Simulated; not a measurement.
Molecular dynamics on a 2×2×2 supercell (24 atoms) of Mg2Si (Fm-3m), relaxed with r2SCAN. Forces come from PBE: Langevin thermostat and barostat (NPT), 600 K, steps of 3 fs. Spin polarisation is off, nuclei are classical, and the run is far too short for thermal averages.

```yaml
crystal:
  lattice:
    - [0.0, 6.3379410999, 6.3379410999]
    - [6.3379410999, 0.0, 6.3379410999]
    - [6.3379410999, 6.3379410999, 0.0]
  atoms:
    - { symbol: Mg, position: [0.125, 0.125, 0.125] }
    - { symbol: Mg, position: [0.375, 0.375, 0.375] }
    - { symbol: Si, position: [0.0, 0.0, 0.0] }
    - { symbol: Mg, position: [0.125, 0.125, 0.625] }
    - { symbol: Mg, position: [0.375, 0.375, 0.875] }
    - { symbol: Si, position: [0.0, 0.0, 0.5] }
    - { symbol: Mg, position: [0.125, 0.625, 0.125] }
    - { symbol: Mg, position: [0.375, 0.875, 0.375] }
    - { symbol: Si, position: [0.0, 0.5, 0.0] }
    - { symbol: Mg, position: [0.125, 0.625, 0.625] }
    - { symbol: Mg, position: [0.375, 0.875, 0.875] }
    - { symbol: Si, position: [0.0, 0.5, 0.5] }
    - { symbol: Mg, position: [0.625, 0.125, 0.125] }
    - { symbol: Mg, position: [0.875, 0.375, 0.375] }
    - { symbol: Si, position: [0.5, 0.0, 0.0] }
    - { symbol: Mg, position: [0.625, 0.125, 0.625] }
    - { symbol: Mg, position: [0.875, 0.375, 0.875] }
    - { symbol: Si, position: [0.5, 0.0, 0.5] }
    - { symbol: Mg, position: [0.625, 0.625, 0.125] }
    - { symbol: Mg, position: [0.875, 0.875, 0.375] }
    - { symbol: Si, position: [0.5, 0.5, 0.0] }
    - { symbol: Mg, position: [0.625, 0.625, 0.625] }
    - { symbol: Mg, position: [0.875, 0.875, 0.875] }
    - { symbol: Si, position: [0.5, 0.5, 0.5] }
kpoints:
  mp_grid: { grid: [2, 2, 2] }
hamiltonian:
  xc: pbe
scf:
  occupations: { method: fermi_dirac, width: 0.052 }
md:
  ensemble: npt_langevin
  temperature: 600
  timestep: 3.0
  n_steps: 40
  initial_velocities: maxwell_boltzmann
  seed: 4423
```

Command: `dft run input.yaml --threads 4 --pin off --max-ram 5529MiB --backend cpu --events-out ev --progress --plain --runs-dir out`. It ended after 7.6 min on 4 threads of Arm Neoverse N1, with other jobs on the host, load about 0.8 per core; peak host memory 2 GiB.

```tsv
step	t (fs)	T (K)	free energy F from step 0 (meV/atom)	kinetic energy (meV/atom)	pressure (GPa)	volume (Å³/atom)	largest force (eV/Å)
0	0	575	0.0	74.3	1.02	21.22	0.00
1	3	563	1.3	72.7	1.02	21.22	0.21
2	6	503	5.1	65.0	1.04	21.23	0.44
3	9	474	10.9	61.3	1.11	21.24	0.66
4	12	434	18.3	56.1	1.18	21.25	0.86
5	15	365	26.2	47.2	1.24	21.27	1.01
6	18	284	33.8	36.7	1.28	21.29	1.12
7	21	279	40.8	36.1	1.37	21.31	1.19
8	24	242	46.7	31.3	1.41	21.33	1.25
9	27	249	50.3	32.2	1.43	21.35	1.24
10	30	223	52.7	28.9	1.37	21.38	1.34
11	33	197	54.3	25.5	1.28	21.42	1.44
12	36	232	54.7	30.0	1.20	21.46	1.49
13	39	251	54.1	32.4	1.09	21.50	1.50
14	42	256	52.7	33.1	0.93	21.55	1.45
15	45	320	50.5	41.4	0.76	21.61	1.33
16	48	340	47.9	44.0	0.54	21.67	1.19
17	51	354	45.5	45.8	0.33	21.73	1.10
18	54	398	43.5	51.4	0.15	21.79	1.05
19	57	431	42.2	55.7	-0.01	21.85	1.12
20	60	433	42.1	56.0	-0.15	21.90	1.18
21	63	444	43.2	57.4	-0.27	21.96	1.21
22	66	401	44.7	51.8	-0.41	22.02	1.21
23	69	416	46.2	53.8	-0.50	22.08	1.20
24	72	440	47.9	56.9	-0.57	22.13	1.17
25	75	454	50.0	58.7	-0.64	22.19	1.12
26	78	413	52.7	53.4	-0.72	22.24	1.07
27	81	392	55.8	50.7	-0.77	22.29	1.01
28	84	359	58.6	46.4	-0.83	22.34	1.02
29	87	387	60.6	50.1	-0.86	22.39	1.01
30	90	401	62.7	51.8	-0.91	22.43	1.09
31	93	432	64.8	55.8	-0.97	22.49	1.22
32	96	456	66.4	59.0	-1.05	22.54	1.40
33	99	475	67.4	61.4	-1.15	22.59	1.52
34	102	479	67.7	62.0	-1.26	22.63	1.57
35	105	483	67.8	62.4	-1.37	22.67	1.57
36	108	521	67.6	67.4	-1.46	22.71	1.53
37	111	558	67.5	72.1	-1.55	22.74	1.46
38	114	485	67.8	62.7	-1.69	22.78	1.37
```

The temperature starts at 575 K, is lowest at step 11 (197 K, 33 fs) and ends at 485 K. The atoms start on their lattice sites with kinetic energy alone, so much of it first passes into potential energy. The job's limit cut the run after 38 of 40 steps.

Positions (Å) and forces (eV/Å) at step 38:
```
cell (Å): 0.000 6.490 6.490; 6.490 0.000 6.490; 6.490 6.490 0.000
Mg   1.674   1.566   1.694    -0.177  -0.250  -0.025
Mg   4.795   4.761   4.974     0.168   0.134  -0.283
Si  -0.015  -0.109  -0.058    -0.157   0.184   0.479
Mg   4.907   4.646   1.707    -0.067   0.299  -0.284
Mg   8.095   8.056   5.011     0.092   0.229  -0.418
Si   3.280   3.081  -0.228    -0.463  -0.404   1.225
Mg   4.820   1.514   4.917     0.344   0.284  -0.121
Mg   8.180   4.699   7.985    -0.460  -0.039   0.557
Si   3.389  -0.105   3.430    -0.598   0.456  -0.747
Mg   8.266   4.964   5.093    -0.558  -0.181  -0.760
Mg  11.354   7.930   7.979    -0.011   0.334   0.453
Si   6.588   3.391   3.444    -0.246  -0.777  -0.164
Mg   1.552   5.005   4.914     0.173  -1.178  -0.458
Mg   4.903   8.120   8.050    -0.065  -0.189   0.428
Si   0.011   3.071   3.437     0.176   0.081  -0.917
Mg   4.857   7.910   4.848     0.062  -0.049  -0.477
Mg   7.979  11.263   8.141     0.388   0.279   0.082
Si   3.187   6.302   3.030     0.108   0.226   0.387
Mg   4.729   4.820   8.179     0.445  -0.168  -0.035
Mg   8.153   7.835  11.280    -0.185   0.860   0.005
Si   3.198   3.263   6.490    -0.057  -0.197   0.248
Mg   8.023   8.069   8.074     0.262   0.101   0.366
Mg  11.226  11.035  11.259     0.861   0.563   0.114
Si   6.443   6.508   6.495    -0.035  -0.596   0.346
```
